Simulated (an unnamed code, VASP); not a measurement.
One calculation of Fe, two programs

```
CELL_PARAMETERS angstrom
2.40375 0.00000 0.00000
-1.20187 2.08170 0.00000
0.00000 0.00000 3.80488
ATOMIC_POSITIONS crystal
Fe 0.33333 0.66667 0.25000
Fe 0.66667 0.33333 0.75000
```

Alike in both runs: functional PBEsol; k mesh 18 × 18 × 12; occupations gaussian, width 0.1 eV; no spin polarisation.

The unnamed code relaxed the structure, and its values are those at the end. VASP's run is a single point on that final structure, the one shown.

|  | VASP | unnamed code |
| --- | --- | --- |
| version | VASP 6.6.1 | unnamed code |
| potentials or method | VASP PAW PBE potentials, release 64 (Fe) | scalar-relativistic, plane waves, PAW |
| plane-wave cutoff (eV) | 520 | 420 |
| valence electrons in the cell | 16 | 32 |

```tsv
	VASP	unnamed code	unnamed code less VASP
gap on the k mesh at the Fermi level (eV)	none	none	-
pressure (GPa)	10.1	10.6	+0.44
```

A gap of «none» marks a metal or a gap that the smearing closes. The two sets of potentials don't hold the same shells in valence.

Caveats: the PAW data sets were made with another functional, which shifts forces and pressure a little (VASP); the run has no spin polarisation. Spin polarisation is off, so any magnetic state and its effect on volume and gap are missing.

Run times:

- unnamed code: 48 s of wall time on 1 thread of an Intel Xeon at 2.5 GHz (Skylake/Cascade Lake), started by `dft run input.yaml --threads 1 --pin off --max-ram 2560MiB --backend cpu --events-out ev --progress --plain --runs-dir out`.

Each run was timed once on a host shared with other jobs, which can slow it. The unnamed code's time covers its whole relaxation, of 4 steps. The unnamed code was a development build. These times show the scale of the cost.
